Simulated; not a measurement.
**Forms of ZnSnO3: one energy to predict**

Method: DFT PBE, scalar-relativistic, plane waves, PAW. Settings: cutoff 420 eV, Γ-centred meshes spaced at most about 0.3 Å⁻¹, and about 0.25 Å⁻¹ or finer for metals (2π included), Gaussian smearing. No spin polarisation.

All energies are static (0 K, no zero-point motion). Rows are sorted by volume; energies count from the lowest form computed. Coordination counts O atoms around Sn and Zn (those within 1.25 times the shortest such distance or 1.15 times the sum of covalent radii; a plus sign parts nearer from farther groups; the shortest distance is added where it is long for a bond). The table shows 5 of 7 forms computed.

```tsv
row	form	source	atoms	coordination	V (Å³/atom)	gap on mesh (eV)	ΔE (meV/atom)
1	R3c	Materials Project	10	Zn 3+3, Sn 6	11.7	1.10	0
2	P4/mmm	invented	5	Zn 8 from 2.5 Å, Sn 2+4	11.8	0	523
3	R-3c	invented	10	Zn 3, Sn 6	11.9	1.06	?
4	ilmenite type, R-3	Materials Project	10	Zn 3+3, Sn 6	11.9	1.35	13
5	R-3c	invented	10	Zn 6, Sn 3	12.0	0	256
```

The cell of row 3:

Space group R-3c:H (No. 167). a = 5.373 Å, b = 5.373 Å, c = 14.258 Å, α = 90.00°, β = 90.00°, γ = 120.00°
```csv
atom,site,symmetry,x,y,z
Zn,6a,32,0.3333,0.6667,0.4167
Sn,6b,-3.,0.0000,0.0000,0.5000
O,18e,.2,0.6935,0.6667,0.4167
```

Question: How far above the lowest form does the open row lie?

Answer: 15 meV/atom, which puts it level, within the accuracy, with row 4 and below row 5. Counting O atoms around Sn and Zn, row 3 has Zn 3, Sn 6 and the lowest form (row 1) has Zn 3+3, Sn 6.

Materials Project cells can be hypothetical, and an observed structure of this formula, if there is one, may be missing.

Kohn–Sham gaps at this level usually fall short of measured ones. The zero gap of R-3c at 12.0 Å³/atom, P4/mmm may come from the functional, which often closes small gaps. Cells relaxed within their symmetry can be saddle points. Some types were kept out of the candidates beforehand, so the set may lack a known form.
